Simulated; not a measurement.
Structure: a 4-atom cell of Cs2O2 (Immm) from a materials database, at its r2SCAN minimum. Cs has 6 O at 2.94–3.13 Å; O has 1 O at 1.50 Å and 6 Cs at 2.94–3.13 Å.

Space group Immm (No. 71). a = 4.316 Å, b = 6.456 Å, c = 7.548 Å, α = 90.00°, β = 90.00°, γ = 90.00°

| atom | site | symmetry | x | y | z |
| --- | --- | --- | --- | --- | --- |
| Cs | 4i | mm2 | 0.0000 | 0.0000 | 0.2541 |
| O | 4g | m2m | 0.5000 | 0.1159 | 0.5000 |

The questions ask for values computed with a PAW code on this geometry. Calculated for a static, non-magnetic cell.

Question: Is there a gap with r2SCAN, and of what kind?

Answer: The r2SCAN gap is indirect, 2.13 eV (Γ to Γ–Y₀ (0.23 of the way from Γ)), below the direct gap of 2.21 eV at Γ–Y₀ (0.20 of the way from Γ).

Question: Estimate the gap with LDA on 8×8×8.

Answer: LDA gives an indirect gap of 1.51 eV, from Γ to Γ–Y₀ (0.23 of the way from Γ); the least direct gap is 1.58 eV at Γ–Y₀ (0.20 of the way from Γ). The gap differs by -0.62 eV from r2SCAN's.

Question: What does PBE give for the gap (8×8×8 mesh)?

Answer: With PBE the valence top lies at Γ and the conduction bottom at Γ–Y₀ (0.20 of the way from Γ), 1.75 eV higher; the smallest vertical gap, at Γ–Y₀ (0.20 of the way from Γ), is 1.82 eV. The gap differs by -0.38 eV from r2SCAN's.

Question: What does PBE+SOC give for the gap (8×8×8 mesh)?

Answer: With PBE+SOC the valence top lies at Γ and the conduction bottom at Γ–Y₀ (0.23 of the way from Γ), 1.75 eV higher; the smallest vertical gap, at Γ–Y₀ (0.20 of the way from Γ), is 1.82 eV. Spin-orbit coupling itself accounts for 0.00 eV. The gap differs by -0.38 eV from r2SCAN's.

Question: What does G0W0@PBE with 313 empty bands, a screening cutoff of 120 eV and a 4×4×4 mesh give?

Answer: 3.00 eV (PBE's gap over the path plus the quasiparticle shift read on the mesh). G0W0 moves the gap on the mesh from 1.88 eV (PBE) to 3.13 eV (direct at Γ). Renormalisation factors Z lie between 0.71 and 0.84. G0W0 here is at a finite number of bands, screening cutoff and k mesh, not at the basis limit.

Question: Roughly how does the cost of the LDA run (8×8×8) compare with r2SCAN's (8×8×8)?

Answer: About 0.5 times as much (14 core-seconds against 30 core-seconds, on 2 threads of Arm Neoverse V2, with other jobs on the host).

Question: Relaxed again with PBEsol, is the cell stable at the zone centre, and where do its optical modes lie?

Answer: All optical modes at Γ are real, from 68 to 835 cm⁻¹ without the longitudinal term; this says nothing of other wave vectors. The long-range field leaves the highest mode where it is.

Only the levels marked +SOC include spin-orbit coupling.

Where an edge lies off the special points, it is a point of the mesh or the k point where a search put PBE's edge or least direct gap, reused for the other functionals, whose own edges may lie a little apart; PBE's own value is read along its path and can be a few hundredths of an eV high.
